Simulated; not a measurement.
A run of the program is set up as follows.

input.yaml

```yaml
crystal:
  lattice:
    - [5.4206002078, 0.0, 0.0]
    - [-1.9380668938, 5.0684057274, 0.0]
    - [-1.7099167322, -2.4858155556, 4.8865885436]
  atoms:
    - { symbol: Zr, position: [0.5, 0.0, 0.0] }
    - { symbol: Zr, position: [0.68253909, 0.81711481, 0.49966408] }
    - { symbol: Zr, position: [0.31746091, 0.18288519, 0.50033592] }
    - { symbol: O, position: [0.32644166, 0.82661231, 0.23044715] }
    - { symbol: O, position: [0.87397444, 0.03165411, 0.2855448] }
    - { symbol: O, position: [0.46459987, 0.62532707, 0.71210682] }
    - { symbol: O, position: [0.12602556, 0.96834589, 0.7144552] }
    - { symbol: O, position: [0.53540013, 0.37467293, 0.28789318] }
    - { symbol: O, position: [0.67355834, 0.17338769, 0.76955285] }
hamiltonian:
  xc: rpbe
  pseudopotentials: { kind: paw }
kpoints:
  mp_grid: { grid: [6, 6, 6] }
scf:
  occupations: { method: fermi_dirac, width: 0.05 }
output:
  forces: true
  stress: true
  eigenvalues: true
relax:
  f_tol: 0.01
  max_steps: 40
  cell: { stress_tol: 0.05 }
```

Potentials or basis: built-in PAW.

Run with:

```console
$ dft run input.yaml --threads 4 --pin off --max-ram 11264MiB --backend cpu --events-out ev --progress --plain --runs-dir out
```

(1) What does it give for the relaxed cell?

(2) Predict the relaxed volume.

## Answers

(1) a = 5.473 Å, b = 5.473 Å, c = 5.804 Å, α = 107.29°, β = 107.29°, γ = 110.50°.

(2) 15.44 Å³/atom.

Caveat: the pressure holds a Pulay correction of +0.5 GPa for the finite cutoff; the PAW data sets come from PBE, with cores solved anew for the run's functional, which leaves a small shift of forces and pressure.

Timing: the RPBE cell relaxation behind this (9 atoms in its input) took 60 s of wall time on 4 threads of Intel Xeon Platinum 8488C (Sapphire Rapids), with a peak memory of 0.92 GiB. The host was shared, and the program was a development build.
